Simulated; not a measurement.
Space group I4/mmm (No. 139). a = 3.570 Å, b = 3.570 Å, c = 8.815 Å, α = 90.00°, β = 90.00°, γ = 90.00°
```json
{"atom": "Sc", "site": "2a", "symmetry": "4/mmm", "x": "0.0000", "y": "0.0000", "z": "0.0000"}
{"atom": "Au", "site": "4e", "symmetry": "4mm", "x": "0.5000", "y": "0.5000", "z": "0.1630"}
```

Equation of state of this ScAu₂ structure (not necessarily the ground state), with shape and atoms relaxed at each volume where symmetry leaves them free. It has no gap at any of these volumes. Theory: DFT PBE, scalar-relativistic, plane waves, PAW.

Plane waves to 420 eV, a k mesh through Γ of 16×16×16 on the computed 3-atom cell and Gaussian smearing (0.10 eV); no spin polarisation.

```tsv
V (Å³/atom)	E − E(largest V) (meV/atom)	P (GPa)
16.473	72.17	20.93
17.035	10.98	14.18
17.597	-28.61	8.56
18.158	-50.19	3.90
18.720	-56.77	-0.01
19.281	-50.89	-3.24
19.843	-34.66	-5.92
20.592	0.00	-8.78
```

Fit a third-order Birch–Murnaghan equation to E(V).

V0 = 18.72 Å³/atom, B0 = 118 GPa, B0' = 5.1.

Spin-orbit coupling is left out, which matters for the bands of heavy elements.

Wall times with 3 atoms in the input, where recorded: PBE fixed-volume relaxation (7 runs), 75 s to 1.7 min each; PBE cell relaxation, 2.1 min. They ran on one thread of Intel Xeon Platinum 8375C (Ice Lake). The times give a sense of scale, and aren't a controlled comparison. The hosts were shared, so the times are rough. The program was a development build.
